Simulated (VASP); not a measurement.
The system is GaP.

```
Ga P
1.0
     3.84172    0.00000    0.00000
    -1.92086    3.32703    0.00000
     0.00000    0.00000    6.33293
Ga P
2 2
Direct
  0.33333 0.66667 0.00005
  0.66667 0.33333 0.50005
  0.33333 0.66667 0.37395
  0.66667 0.33333 0.87395
```

Measurements of this composition are mostly on another form, of space group No. 216.

| Property | Result |
| --- | --- |
| Program | VASP 6.6.1 |
| Task | relaxation of cell and atoms |
| Functional | PBE |
| Potentials or basis | VASP PAW PBE potentials, release 64 (Ga_d, P) |
| Cutoff | 600 eV |
| k mesh | 8 × 8 × 4 |
| Occupations | fermi-dirac, width 0.05 eV |
| Spin | no spin polarisation |

At the start: pressure 2.5 GPa; volume 20.24 Å³/atom.

Problem. How do energy, volume and symmetry change on relaxing?

Solution. Over 3 steps the energy falls by 4.6 meV/atom and the volume is 20.85 Å³/atom (+3.0 %); space group P6_3mc (No. 186, to 0.05 Å).

The path:
```tsv
step	energy change (eV)	largest force (eV/Å)	pressure (GPa)	volume (Å³)
1	0.0000	0.0024	2.54	80.94
2	-0.0134	0.0161	-1.12	84.77
3	-0.0184	0.0096	0.03	83.38
```

Final structure:
```yaml
crystal:
  lattice:
    - [3.88007, 0.00000, 0.00000]
    - [-1.94003, 3.36024, 0.00000]
    - [0.00000, 0.00000, 6.39535]
  atoms:
    - { symbol: Ga, position: [0.33333, 0.66667, 0.00007] }
    - { symbol: Ga, position: [0.66667, 0.33333, 0.50007] }
    - { symbol: P, position: [0.33333, 0.66667, 0.37393] }
    - { symbol: P, position: [0.66667, 0.33333, 0.87393] }
```

The PBE cell relaxation behind this (4 atoms in its input) needed 87 s (wall time) on one MPI rank of Intel Xeon Platinum 8559C (Emerald Rapids). Launch command: `mpirun -np 1 vasp_std > vasp.out`. The host was shared with other jobs.
